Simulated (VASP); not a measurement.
MgSi under changes of volume

One of the cells (18.046 Å³/atom); the others are scaled copies at fixed shape and fractional positions:

```xyz
4
Lattice="1.5125 -5.4620 0.0000 1.5125 5.4620 0.0000 0.0000 0.0000 4.3689" Properties=species:S:1:pos:R:3 pbc="T T T"
Si    1.5125   -0.7716    3.2767
Si    1.5125    0.7716    1.0922
Mg    1.5125    3.6226    1.0922
Mg    1.5125   -3.6226    3.2767
```

The cell comes from a database or a generator and needn't be the stable form of this composition.

* Program: VASP 6.6.1
* Functional: PBE
* Potentials or basis: VASP PAW PBE potentials, release 64 (Si, Mg)
* Cutoff: 520 eV
* k mesh: 9 × 9 × 6
* Occupations: fermi-dirac, width 0.05 eV
* Spin: no spin polarisation

| volume (Å³/atom) | energy over the lowest point (meV/atom) | pressure (GPa) | largest force (eV/Å) |
| --- | --- | --- | --- |
| 16.630 | ? | ? | ? |
| 16.984 | 4.23 | 2.7 | 0.124 |
| 17.338 | 0.00 | 1.2 | 0.138 |
| 18.046 | 0.09 | -1.2 | 0.163 |
| 18.400 | 3.85 | -2.2 | 0.173 |
| 18.754 | 9.78 | -3.2 | 0.182 |

What does the run at 16.630 Å³/atom give?

Energy over the lowest point 11.79 meV/atom; pressure 4.3 GPa; largest force 0.126 eV/Å.

Worked out: A Birch-Murnaghan fit of order 3 (a polynomial in V^(-2/3)) to the other rows has its minimum at 17.68 Å³/atom with B0 = V·E''(V) = 60 GPa and B' = 4.2 at fixed shape and positions, which overstates the stiffness. It gives 11.72 meV/atom at 16.630 Å³/atom, against the run's 11.79, and -dE/dV = 4.2 GPa, against 4.3.

Energies are extrapolated to zero smearing.

Time and hardware: 6 timed runs behind this (PBE equation of state; inputs of 4 atoms) took 60 to 80 s of wall time each (median 68 s), on one MPI rank of Intel Xeon 6975P-C (Granite Rapids). Launch command: `mpirun -np 1 vasp_std > vasp.out`. The hosts were shared with other jobs.
